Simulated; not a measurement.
Runs of the program on SiO2. The structure is trigonal, space group P3_221 (No. 154). The conventional cell has a = 4.917 Å, b = 4.917 Å, c = 5.432 Å, α = 90.00°, β = 90.00°, γ = 120.00°. Si (site symmetry 2) is surrounded by 4 O at 1.61 to 1.62 Å. O (site symmetry 1) has 2 Si at 1.61 to 1.62 Å as nearest neighbours. The cell comes from a database or a generator and needn't be the stable form of this composition.

```tsv
task	potentials or basis	cutoff (eV)	points for each segment of the path	gap on the mesh (eV)	pressure (GPa)	largest force (eV/Å)
single point	built-in PAW earlier set	930	-	5.95	5.5	0.28
single point	SPMS NC	1034	-	5.99	5.0	0.24
single point	built-in PAW earlier set	900	-	5.95	5.5	0.28
band structure	NC	1240	10	5.96	5.7	0.28
band structure	JTH PAW	1380	10	5.93	(a)	0.14
single point	PseudoDojo stringent (PBE files)	1252	-	(b)	(c)	0.26
single point	PseudoDojo standard (PBE files)	1143	-	5.99	5.0	0.24
```

Alike in all rows: level PBE; no spin polarisation; cell as given; k mesh 6 × 6 × 5; smearing fermi-dirac 0.05 eV.

**Question.** Estimate the missing entries.

**Answer.** (a) 3.7; (b) 5.98; (c) 5.3.

Caveats: odd divisions of the mesh miss points on the zone boundary, where band edges often lie, so the gap on the mesh can be too wide (some runs).

A k mesh can miss the band edges.

Not every run made on this cell is shown here.

Wall times with 9 atoms in the input: PBE single point (5 runs), 7.1 to 11 s each; PBE band structure (2 runs), 42 to 53 s each. They ran on 4 threads of Arm Neoverse V2. Launch command: `dft run input.yaml --threads 4 --pin off --max-ram 11264MiB --backend cpu --events-out ev --progress --plain --runs-dir out`. This isn't a like-for-like benchmark. The hosts were shared, and the program was a development build.
